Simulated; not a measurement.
**Band structure of LaTl3**

```
La Tl
1.0
     4.86194    0.00000    0.00000
     0.00000    4.86194    0.00000
     0.00000    0.00000    4.86194
La Tl
1 3
Direct
  0.00000 0.00000 0.00000
  0.00000 0.50000 0.50000
  0.50000 0.50000 0.00000
  0.50000 0.00000 0.50000
```

Atoms are numbered in the order listed.

The cell is the one relaxed in the Materials Project (mp-2001), not relaxed further here; entries there can be hypothetical.

Spin–orbit coupling is left out, though it moves levels of the heavy atoms by tenths of an eV or more.

The calculation used an electronic-structure code, DFT, PBE, all-electron LAPW, scalar-relativistic.

The runs use a Γ-centred 8×8×8 k mesh, Fermi–Dirac smearing of 0.03 eV, basis error target 1 meV/atom, no spin polarisation.

Points in fractions of the reciprocal vectors of this cell: Γ (0, 0, 0), X (0, 0.5, 0), M (0.5, 0.5, 0), R (0.5, 0.5, 0.5). The path joins them by straight lines in the order Γ–X–M–Γ–R–X–R–M; legs that retrace an earlier one aren't tabulated. Energies are in eV from the Fermi level.

Q: Metal or insulator at this level of theory?

A: No gap opens: metallic or semimetallic.

Q: Tabulate bands 63 to 69, counted from the lowest band of the run, along the path.

A: 
| k (1/Å) | point | band 63 | band 64 | band 65 | band 66 | band 67 | band 68 | band 69 |
| --- | --- | --- | --- | --- | --- | --- | --- | --- |
| 0.00 | Γ | -4.09 | -0.87 | -0.87 | -0.87 | 1.37 | 1.37 | 1.37 |
| 0.16 |  | -4.04 | -0.88 | -0.88 | -0.58 | 1.06 | 1.29 | 1.29 |
| 0.32 |  | -3.90 | -0.94 | -0.94 | 0.07 | 0.27 | 1.18 | 1.18 |
| 0.48 |  | -3.72 | -1.05 | -1.05 | -0.44 | 0.87 | 1.20 | 1.20 |
| 0.65 | X | -3.63 | -1.10 | -1.10 | -0.72 | 1.23 | 1.23 | 1.58 |
| 0.81 |  | -4.03 | -1.00 | -0.88 | -0.67 | 0.74 | 0.95 | 1.64 |
| 0.97 |  | -4.80 | -1.59 | -0.72 | 0.13 | 0.39 | 0.72 | 1.70 |
| 1.13 |  | -5.51 | -2.44 | -0.37 | -0.03 | 0.77 | 1.14 | 1.56 |
| 1.29 | M | -5.86 | -2.82 | -0.17 | -0.17 | 1.07 | 1.38 | 1.38 |
| 1.52 |  | -5.61 | -2.11 | -0.43 | 0.02 | 0.28 | 1.29 | 1.63 |
| 1.75 |  | -4.92 | -0.88 | -0.75 | -0.68 | 0.54 | 1.18 | 1.35 |
| 1.98 |  | -4.27 | -1.09 | -0.87 | -0.03 | 0.68 | 1.15 | 1.30 |
| 2.21 | Γ | -4.09 | -0.87 | -0.87 | -0.87 | 1.37 | 1.37 | 1.37 |
| 2.49 |  | -4.54 | -1.62 | -0.07 | -0.07 | 0.66 | 0.66 | 1.46 |
| 2.77 |  | -5.21 | -2.36 | -0.57 | -0.57 | 1.15 | 1.41 | 1.41 |
| 3.05 |  | -5.65 | -2.28 | -1.10 | -1.10 | -1.10 | 1.70 | 1.71 |
| 3.33 | R | -5.79 | -2.91 | -1.23 | -1.23 | -1.23 | 1.73 | 1.73 |
| 3.55 |  | -5.63 | -2.22 | -1.53 | -1.22 | -0.93 | 1.69 | 1.71 |
| 3.78 |  | -5.13 | -1.54 | -1.39 | -1.13 | 0.38 | 1.37 | 1.62 |
| 4.01 |  | -4.29 | -1.22 | -0.89 | -0.14 | -0.07 | 1.41 | 1.64 |
| 4.24 | X | -3.63 | -1.10 | -1.10 | -0.72 | 1.23 | 1.23 | 1.58 |
| 5.15 | R | -5.79 | -2.91 | -1.23 | -1.23 | -1.23 | 1.73 | 1.73 |
| 5.31 |  | -5.81 | -2.47 | -1.54 | -1.11 | -1.11 | 1.71 | 1.71 |
| 5.48 |  | -5.83 | -2.14 | -1.44 | -0.79 | -0.79 | 1.64 | 1.64 |
| 5.64 |  | -5.85 | -2.63 | -0.39 | -0.39 | -0.10 | 1.49 | 1.49 |
| 5.80 | M | -5.86 | -2.82 | -0.17 | -0.17 | 1.07 | 1.38 | 1.38 |

The run behind this (4 atoms in its input) took 2.6 min of wall time on one thread (processor not recorded). Command: `dft run input.yaml --threads 1 --pin off --max-ram 4096MiB --backend cpu --events-out ev --progress --plain --runs-dir out`. The program was a development build.
